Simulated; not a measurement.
**LiNbO$_{2}$ (P6_3/mmc), frozen normal mode**

All numbers below come from DFT r2SCAN, scalar-relativistic, plane waves, PAW. Cutoff 500 eV, Γ-centred 12×12×4 k-points, Gaussian smearing of 0.05 eV. No spin polarisation. Energies are free energies at this smearing, counted from the undisturbed cell; pressure is positive in compression.

Zero of the scan (relaxed at this level; it needn't be the usual structure):

```
CELL_PARAMETERS angstrom
2.90335 0.00000 0.00000
-1.45168 2.51438 0.00000
0.00000 0.00000 10.43531
ATOMIC_POSITIONS crystal
Li 0.00000 0.00000 0.00000
Li 0.00000 0.00000 0.50000
Nb 0.33333 0.66667 0.75000
Nb 0.66667 0.33333 0.25000
O 0.33333 0.66667 0.12318
O 0.66667 0.33333 0.62318
O 0.33333 0.66667 0.37682
O 0.66667 0.33333 0.87682
```

A zone-centre mode of this cell is frozen in: each atom moves by x times its row below, so x is the largest displacement.
```
atom ux uy uz
 Li1   0.000  0.000  0.000
 Li2   0.000  0.000  0.000
 Nb3  -1.000  0.000  0.000
 Nb4   1.000  0.000  0.000
  O5   0.924  0.000  0.000
  O6  -0.924  0.000  0.000
  O7   0.924  0.000  0.000
  O8  -0.924  0.000  0.000
```

| x (Å) | ΔE (meV/cell) | force along the mode (eV/Å) | pressure (GPa) | gap on the mesh (eV) |
| --- | --- | --- | --- | --- |
| -0.3000 | 201.3 | 1.33 | 1.5 | 1.75 |
| -0.1500 | 50.5 | 0.67 | 0.4 | 1.82 |
| 0.0000 | 0.0 | 0.00 | 0.0 | 1.84 |
| 0.0750 | 12.6 | -0.34 | 0.1 | 1.83 |
| 0.2250 | 113.4 | -1.01 | 0.8 | 1.80 |

Run times: 5 of the runs behind this (r2SCAN single point; inputs of 8 atoms) took 15 to 59 s of wall time each (median 46 s), on 2 threads of Intel Xeon Platinum 8259CL (Skylake/Cascade Lake). Launch command: `dft run input.yaml --threads 2 --pin off --max-ram 5120MiB --backend cpu --events-out ev --progress --plain --runs-dir out`. The hosts were shared with other jobs. The program was a development build.
